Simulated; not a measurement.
SiO$_{2}$ (P4_2/mnm), a vibration from a frozen displacement

Computed with DFT PBE, scalar-relativistic, plane waves, PAW. Cutoff 420 eV, Γ-centred 6×6×8 k-points, Gaussian smearing of 0.05 eV. No spin polarisation. Energies are free energies at this smearing, counted from the undisturbed cell; pressure is positive in compression.

The undisturbed cell (relaxed at this level; this rutile-type form isn't the usual structure):

```
Si O
1.0
     4.23612    0.00000    0.00000
     0.00000    4.23612    0.00000
     0.00000    0.00000    2.69048
Si O
2 4
Direct
  0.50000 0.50000 0.50000
  0.00000 0.00000 0.00000
  0.69302 0.69302 0.00000
  0.19302 0.80698 0.50000
  0.30698 0.30698 0.00000
  0.80698 0.19302 0.50000
```

Atom 1 (Si) is moved by x along the Cartesian unit vector (0.000, 0.000, 1.000); the cell and all other atoms stay fixed. The cell's volume is 48.28 Å³; the moved atoms weigh 28.085 u together and the others 92.081 u. Some rows repeat others by symmetry and weren't run.

```csv
x (Å),ΔE (meV/cell),total force on the moved atoms along the move (eV/Å),pressure (GPa)
-0.3000,1035.89,7.3787,12.1192
-0.2500,704.19,5.9117,8.3576
-0.2000,442.63,4.5702,5.3169
-0.1500,245.42,3.3334,2.9769
-0.1000,107.94,2.1770,1.3192
-0.0500,26.82,1.0749,0.3302
0.0000,0.00,0.0000,0.0015
0.0500,26.82,-1.0749,0.3302
0.1000,107.94,-2.1770,1.3192
0.1500,245.42,-3.3334,2.9769
0.2000,442.63,-4.5702,5.3169
0.2500,704.19,-5.9117,8.3576
0.3000,1035.89,-7.3787,12.1192
```

Task: What frequency belongs to this motion?

Result: The force constant is k = −dF/dx = 21.498 eV/Å², from the parabola through x = -0.0500, 0 and 0.0500. In every cell the moved atoms swing against the rest, so the mass is μ = m₁m₂/(m₁ + m₂) = 21.521 u, and ν̃ = 521.5 cm⁻¹ × √(|k|/μ) = 521 cm⁻¹. The pattern needn't be a normal mode: ν̃² is then a weighted mean of the squared nonzero frequencies at the zone centre of this cell, taken without macroscopic field, so it lies between the lowest and the highest of them.

Task: How far does the harmonic law reach?

Result: At x = -0.300 Å, kx²/2 = 967.41 meV against the computed 1035.89 meV (+7.1 %): the well is still close to harmonic there.

Task: The pressure changes with x². What does that say about the frequency under compression?

Result: With E = k(V)x²/2, k ∝ V^(−2γ) and x scaling with the cell as V^(1/3), P − P0 = −∂E/∂V = (2γ − 2/3) ΔE/V. At x = 0.1000 Å, V(P − P0) = 48.28 × 1.31769 / 160.2 eV = 397.07 meV and ΔE = 107.94 meV, so γ = 1/3 + V(P − P0)/(2ΔE) = 2.17. This is the Grüneisen parameter of the motion under uniform scaling of the cell: shrinking the cell evenly by 1 % in volume raises the frequency by about 2.17 %.

Displaced along c, silicon sits in a stiff single well that hardens at large amplitude. Of the six Si–O bonds in its octahedron, the four lying oblique to c carry most of the restoring force: two shorten while two lengthen. Their odd anharmonic terms cancel in the energy, as the mirror plane normal to c requires, but the steeper repulsion on the short side still produces an outward pressure. This probably explains both the hardening and the positive Grüneisen parameter.

Rutile-type TiO₂, by contrast, has a soft polar mode along c, because empty Ti d states mix with O 2p as the cation moves off centre. Silicon has no comparable low-lying d shell, which fits the absence of any off-centre tendency here.

Moving one of the two silicon atoms mixes the infrared-active A2u motion with silent B1u motions, so 521 cm⁻¹ shouldn't be assigned to an observed infrared line. Since the periodic images move together, each silicon chain along c shifts rigidly, and the Si–Si repulsion across shared edges within it isn't probed.

Time and hardware: 7 of the runs behind this (PBE single point; inputs of 6 atoms) took 10 to 22 s of wall time each (median 17 s), on one thread of AMD EPYC 7571. Launch command: `dft run input.yaml --threads 1 --pin off --max-ram 2560MiB --backend cpu --events-out ev --progress --plain --runs-dir out`. The hosts were shared, so the times are rough. The program was a development build.
